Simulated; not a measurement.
Starting structure, 1 RuO4 a cell, flat, over a top O site (ZnO, P6_3mc (No. 186), (1 0 0) face):

```xyz
29
Lattice="6.5095 0.0000 0.0000 0.0000 5.2564 0.0000 0.0000 0.0000 26.5514" Properties=species:S:1:pos:R:3 pbc="T T T"
Zn    3.2547    5.2479    8.0000
Zn    0.0000    5.2479    8.0000
O     3.2547    3.2564    8.0000
O     0.0000    3.2564    8.0000
Zn    4.8821    2.6197    8.9396
Zn    1.6274    2.6197    8.9396
O     4.8821    0.6282    8.9396
O     1.6274    0.6282    8.9396
Zn    4.8821    5.2479   10.8187
Zn    1.6274    5.2479   10.8187
O     4.8821    3.2564   10.8187
O     1.6274    3.2564   10.8187
Zn    0.0000    2.5978   11.6914
Zn    3.2547    2.5978   11.6914
O     0.0000    0.6149   11.7420
O     3.2547    0.6149   11.7420
Zn    0.0000    5.2359   13.7216
Zn    3.2547    5.2359   13.7216
O     0.0000    3.2490   13.6311
O     3.2547    3.2490   13.6311
Zn    1.6274    2.4131   14.2386
Zn    4.8821    2.4131   14.2386
O     1.6274    0.5821   14.5626
O     4.8821    0.5821   14.5626
Ru    5.7102   -0.5420   18.0199
O     4.8821    0.5821   17.0326
O     4.5861   -1.3701   19.0071
O     6.8344    0.2861   19.0071
O     6.5383   -1.6661   17.0326
```

Theory: DFT PBE+D3(BJ), scalar-relativistic, plane waves, PAW. Plane waves to 420 eV, a k mesh through Γ of 3×3×1 on the computed 29-atom cell and Gaussian smearing (0.05 eV); no spin polarisation. The cell repeats along c with a dipole correction in the vacuum.

Atoms 1, 2, 3, 4, 5, 6, 7, 8, 9, 10, 11, 12 (counted from 1) are held. The cell is fixed. Force threshold 0.04 eV/Å.

Task: Where does it end?

Result: The energy falls by 0.579 eV in 24 steps, to:

```xyz
29
Lattice="6.5095 0.0000 0.0000 0.0000 5.2564 0.0000 0.0000 0.0000 26.5514" Properties=species:S:1:pos:R:3 pbc="T T T"
Zn    3.2547    5.2479    8.0000
Zn    0.0000    5.2479    8.0000
O     3.2547    3.2564    8.0000
O     0.0000    3.2564    8.0000
Zn    4.8821    2.6197    8.9396
Zn    1.6274    2.6197    8.9396
O     4.8821    0.6282    8.9396
O     1.6274    0.6282    8.9396
Zn    4.8821    5.2479   10.8187
Zn    1.6274    5.2479   10.8187
O     4.8821    3.2564   10.8187
O     1.6274    3.2564   10.8187
Zn   -0.0071    2.6120   11.7138
Zn    3.2619    2.6120   11.7138
O    -0.0050    0.6237   11.7370
O     3.2598    0.6236   11.7374
Zn   -0.0056    5.2570   13.6861
Zn    3.2608    5.2570   13.6866
O    -0.0105    3.2644   13.6252
O     3.2651    3.2644   13.6251
Zn    1.6274    2.4558   14.2460
Zn    4.8821    2.5499   14.4798
O     1.6274    0.6093   14.4996
O     4.8831    0.6349   14.5860
Ru    4.8803   -0.0229   17.0167
O     3.4639    0.8974   16.8347
O     4.8764   -0.4892   18.6512
O     6.3004    0.8929   16.8393
O     4.8809   -1.5638   16.1974
```

The end is the local minimum or symmetric point that this start leads to. The slab is only 6.6 Å thick, so the energy isn't converged with thickness.

Cost: 1 run of about 26 core-minutes, on Intel Xeon 6975P-C (Granite Rapids) (shared hosts).